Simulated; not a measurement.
Fixed-spin-moment curve of Sr$_{2}$RuO$_{4}$

Sr$_{2}$RuO$_{4}$ is taken as an experimental structure (space group I4/mmm), 7 atoms in the cell. Source: COD entry 2001493, which need not be the ambient phase.

```
CELL_PARAMETERS angstrom
-1.93015 1.93015 6.36450
1.93015 -1.93015 6.36450
1.93015 1.93015 -6.36450
ATOMIC_POSITIONS crystal
Sr 0.14684 0.14684 0.00000
Sr 0.85316 0.85316 0.00000
Ru 0.50000 0.50000 0.00000
O 0.50000 0.00000 0.50000
O 0.00000 0.50000 0.50000
O 0.33810 0.33810 0.00000
O 0.66190 0.66190 0.00000
```

Site labels below count the atoms in this order, from 1.

The calculation used DFT, PBE, PAW, plane waves, scalar-relativistic (development build ahead of 0.2.0).

| Setting | Value |
| --- | --- |
| Plane-wave cutoff | 420 eV |
| k-point mesh | 5×5×7 (Γ-centred) |
| Occupations | Fermi–Dirac smearing, 0.05 eV |
| Valence electrons | 60 |

Site moments are integrals over atomic spheres and don't add up to the total.

A small moment in a metal is sensitive to the mesh and the smearing.

For a metal this mesh leaves errors of several meV/atom. The mesh has less symmetry than the lattice, which lowers the symmetry of the run.

Each run fixes N↑ − N↓ and starts with that moment spread in parallel over the Ru atoms; no search for lower states follows. Energies are free energies per cell above the lowest run, the runs with a free moment included. A row is the solution that its start led to, not a proven minimum at that M. The run at M = 0 starts without moments and gives the spin-unpolarised solution. The cell holds one magnetic atom, so only parallel order fits; orders in a larger cell may lie lower.

The run at M = 0.80 μB took 8.7 s on 2 threads of AMD EPYC 9R14, with other jobs on the host, peak memory 0.6 GiB.

```csv
fixed M (μB/cell),F − F(lowest) (meV/cell),moments of Ru3 (μB)
0.00,5,0.00
0.20,3,0.10
0.40,1,0.21
0.60,?,?
0.80,2,0.42
1.00,7,0.52
1.19,14,0.62
1.39,?,?
1.59,41,0.82
```

(1) Fill in the row for M = 0.60 μB.

(2) Fill in the row for M = 1.39 μB.

(3) Where do runs with a free total moment end?

Results:

(1) 0 meV; moments Ru3 0.31 μB.

(2) 26 meV; moments Ru3 0.72 μB.

(3) “usual moment scaled by 0.1, free total moment [Ru3 0.20 μB]” ends at 0.57 μB, 0 meV; “usual moment, free total moment [Ru3 2.00 μB]” ends at 0.57 μB, 0 meV.
